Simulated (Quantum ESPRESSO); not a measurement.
Input of a Quantum ESPRESSO 7.5 run:

File pw.in:

```
&CONTROL
  calculation = 'vc-relax'
  prefix = 'pwscf'
  outdir = './tmp'
  pseudo_dir = './pseudo'
  tprnfor = .true.
  tstress = .true.
  disk_io = 'low'
  nstep = 40
  forc_conv_thr = 0.0004
  etot_conv_thr = 1d-05
/
&SYSTEM
  ibrav = 0
  nat = 3
  ntyp = 2
  ecutwfc = 94
  nbnd = 19
  input_dft = 'XC-000I-000I-120L-135L-000I-000I'
  occupations = 'smearing'
  smearing = 'fd'
  degauss = 0.00367493
  nspin = 2
  starting_magnetization(1) = 0.2143
  starting_magnetization(2) = 0
/
&ELECTRONS
  conv_thr = 6d-10
  electron_maxstep = 120
  mixing_beta = 0.3
/
&IONS
  ion_dynamics = 'bfgs'
/
&CELL
  cell_dynamics = 'bfgs'
  press = 0
  press_conv_thr = 0.3
/
ATOMIC_SPECIES
Cr    51.9961 Cr.upf
B     10.8100 B.upf
CELL_PARAMETERS angstrom
   2.9700000000    0.0000000000    0.0000000000
  -1.4850000000    2.5720954492    0.0000000000
   0.0000000000    0.0000000000    3.0700000000
ATOMIC_POSITIONS angstrom
Cr     0.0000000000    0.0000000000    0.0000000000
B      1.4850000001    0.8573651496    1.5350000000
B     -0.0000000001    1.7147302996    1.5350000000
K_POINTS automatic
10 10 9 0 0 0
```

Potentials or basis: PseudoDojo 0.4.1 SR PBE standard.

The run is started by

```console
$ OMP_NUM_THREADS=1 pw.x -in pw.in > pw.out
```

Task: Estimate the site moments.

Result: Cr +0.39; B -0.00 μB.

Task: Estimate the relaxed cell.

Result: a = 2.968 Å, b = 2.968 Å, c = 2.874 Å, α = 90.00°, β = 90.00°, γ = 120.00°.

Task: Estimate the band gap on the k mesh.

Result: None (metal or under the smearing width).

Step by step:
```csv
step,energy change (eV),largest force (eV/Å),pressure (GPa),volume (Å³)
1,0.0000,0.0000,-12.29,23.45
2,-0.0564,0.0000,2.33,22.01
3,-0.0721,0.0000,1.03,22.02
4,-0.0806,0.0000,0.78,21.95
5,-0.0832,0.0000,-0.10,21.93
6,-0.0832,0.0000,0.00,21.93
7,-0.0833,0.0000,0.00,21.93
```

Caveat: the potentials were made for another functional, which shifts forces and pressure; a cell with one magnetic atom can't hold antiferromagnetic order, which such compounds often take.

The AM05 cell relaxation behind this (3 atoms in its input) took 8.4 min (wall time) on one thread of AMD EPYC 7B13 (Zen 3). The host was shared with other jobs.
